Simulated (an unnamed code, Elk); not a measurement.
# Do two all-electron codes agree on LuSe?

```
Lu Se
1.0
     0.00000    2.79727    2.79727
     2.79727    0.00000    2.79727
     2.79727    2.79727    0.00000
Lu Se
1 1
Direct
  0.00000 0.00000 0.00000
  0.50000 0.50000 0.50000
```

Atom numbers follow the list: Lu1, Se2.

Conventional cell: a = 5.595 Å, b = 5.595 Å, c = 5.595 Å, α = 90.00°, β = 90.00°, γ = 90.00°. Around Lu (atom 1) lie 6 Se at 2.80 Å. Around Se (atom 2) lie 6 Lu at 2.80 Å.

The cell is the one relaxed in the Materials Project (mp-414), not relaxed further here; entries there can be hypothetical.

Spin–orbit coupling is left out, though it moves levels of the heavy atoms by tenths of an eV or more.

Levels of theory: DFT, PBE, all-electron LAPW, scalar-relativistic (unnamed code); DFT, PBE, all-electron APW+lo, Dirac cores, scalar-relativistic bands (Elk 11.2.3 with local patches).

For LAPW: a Γ-centred 10×10×10 k mesh, Fermi–Dirac smearing of 0.05 eV, basis error target 0.5 meV/atom, no spin polarisation. Elk uses a Γ-centred 9×9×9 k mesh, Fermi–Dirac smearing of 0.0816 eV, R·Kmax = 8 on the mean sphere radius, lmax = 10.

Levels are in eV from the Fermi level of each run, named by the unnamed code's filling and matched by band index.

Give the gap or its absence and band levels at some symmetry points as each program finds them.

Gap: none: with an odd electron count and no spin polarisation the bands can't all be full, a metal in this set-up (spin order or a larger cell could open a gap).
```tsv
quantity	unnamed code	Elk	difference
third level below zero at K (0.375, 0.375, 0.750)	-5.847	-5.812	+0.035
highest filled level at K (0.375, 0.375, 0.750)	-0.696	-0.665	+0.031
lowest empty level at K (0.375, 0.375, 0.750)	2.425	2.456	+0.031
third empty level at K (0.375, 0.375, 0.750)	3.057	3.099	+0.042
third level below zero at U (0.625, 0.250, 0.625)	-5.847	-5.812	+0.035
highest filled level at U (0.625, 0.250, 0.625)	-0.696	-0.665	+0.031
lowest empty level at U (0.625, 0.250, 0.625)	2.425	2.456	+0.031
third empty level at U (0.625, 0.250, 0.625)	3.057	3.099	+0.042
third level below zero at Γ (0.000, 0.000, 0.000)	-0.260	-0.231	+0.029
lowest empty level at Γ (0.000, 0.000, 0.000)	0.164	0.197	+0.033
```

How closely do the listed levels (all under 8 eV) agree, and where least?

On average within 34 meV; the largest difference is 42 meV, for the third empty level at K (0.375, 0.375, 0.750). Mesh, smearing or basis can differ between the runs, so the differences give a measure of numerical error and don't rank the programs.

Wall times with 2 atoms in the input: unnamed code, 19 s, on one thread (processor not recorded). The unnamed code was a development build.
